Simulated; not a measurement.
# Li2Se: equation of state with r2SCAN

Crystal: Li2Se.

```xyz
3
Lattice="0.0000 3.0025 3.0025 3.0025 0.0000 3.0025 3.0025 3.0025 0.0000" Properties=species:S:1:pos:R:3 pbc="T T T"
Se    0.0000    0.0000    0.0000
Li    4.5038    4.5038    4.5038
Li    1.5012    1.5012    1.5012
```

* Program: an electronic-structure code
* Task: equation of state
* Functional: r2SCAN
* Potentials or basis: all-electron LAPW, scalar-relativistic
* Basis error allowed: 0.002 eV/atom
* k mesh: 8 × 8 × 8
* Occupations: fermi-dirac, width 0.05 eV
* Spin: no spin polarisation

* Equilibrium volume: 17.87 Å³/atom
* Bulk modulus: 35 GPa
* Pressure derivative of the bulk modulus: 3.8

Energy against volume, from the lowest point:
```
volume (Å³/atom)  energy (meV/atom)
          16.962               5.26
          17.323               1.70
          17.684               0.01
          18.045               0.00
          18.406               1.52
          18.767               4.42
          19.128               8.59
```

All runs of the series together: 27 s on 2 threads of Arm Neoverse N1, with other jobs on the host.
